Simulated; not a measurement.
NiTe2 (Melonite):

```
Te Ni
1.0
     3.86100    0.00000    0.00000
    -1.93050    3.34372    0.00000
     0.00000    0.00000    5.29700
Te Ni
2 1
Direct
  0.66667 0.33333 0.75000
  0.33333 0.66667 0.25000
  0.00000 0.00000 0.00000
```

| Item | Value |
| --- | --- |
| Program | unnamed code |
| Task | relaxation of cell and atoms |
| Functional | PBEsol |
| Dispersion | D4 |
| Potentials or basis | built-in PAW |
| Cutoff | 420 eV (not typed: the program's choice for these potentials) |
| k mesh | 8 × 8 × 5 |
| Occupations | fermi-dirac, width 0.05 eV |
| Spin | collinear spin, ferromagnetic start |
| Starting moments | [0.0, 0.0, 1.0] μB |

At the start: volume 22.79 Å³/atom.

**Question.** Where does the relaxation end?

**Answer.** It ends after 7 steps and the volume is 21.12 Å³/atom (-7.4 %); space group P-3m1 (No. 164, to 0.05 Å); moment 0.00 μB per cell.

Step by step:
| step | energy change (eV) | largest force (eV/Å) | volume (Å³) |
| --- | --- | --- | --- |
| 1 | 0.0000 | 0.2112 | 68.38 |
| 2 | -0.0628 | 0.1732 | 61.39 |
| 3 | -0.0818 | 0.0305 | 63.91 |
| 4 | -0.0838 | 0.0210 | 63.53 |
| 5 | -0.0848 | 0.0188 | 63.41 |
| 6 | -0.0850 | 0.0002 | 63.35 |
| 7 | -0.0837 | 0.0000 | 63.35 |

Final structure:
```
Te Ni
1.0
     3.81162    0.00000    0.00000
    -1.90581    3.30096    0.00000
     0.00000    0.00000    5.03485
Te Ni
2 1
Direct
  0.66667 0.33333 0.74357
  0.33333 0.66667 0.25643
  0.00000 0.00000 0.00000
```

Caveat: the plane-wave basis is chosen anew once the cell has moved, so the energies of steps on either side of that aren't comparable; the PAW data sets come from PBE, with cores solved anew for the run's functional, which leaves a small shift of forces and pressure; the starting moments weren't kept.

The PBEsol+D4 cell relaxation behind this (3 atoms in its input) needed 24 s on 2 threads of Intel Xeon Platinum 8488C (Sapphire Rapids), with a peak memory of 0.53 GiB. Command: `dft run input.yaml --threads 2 --pin off --max-ram 5632MiB --backend cpu --events-out ev --progress --plain --runs-dir out`. The host was shared with other jobs. The program was a development build.
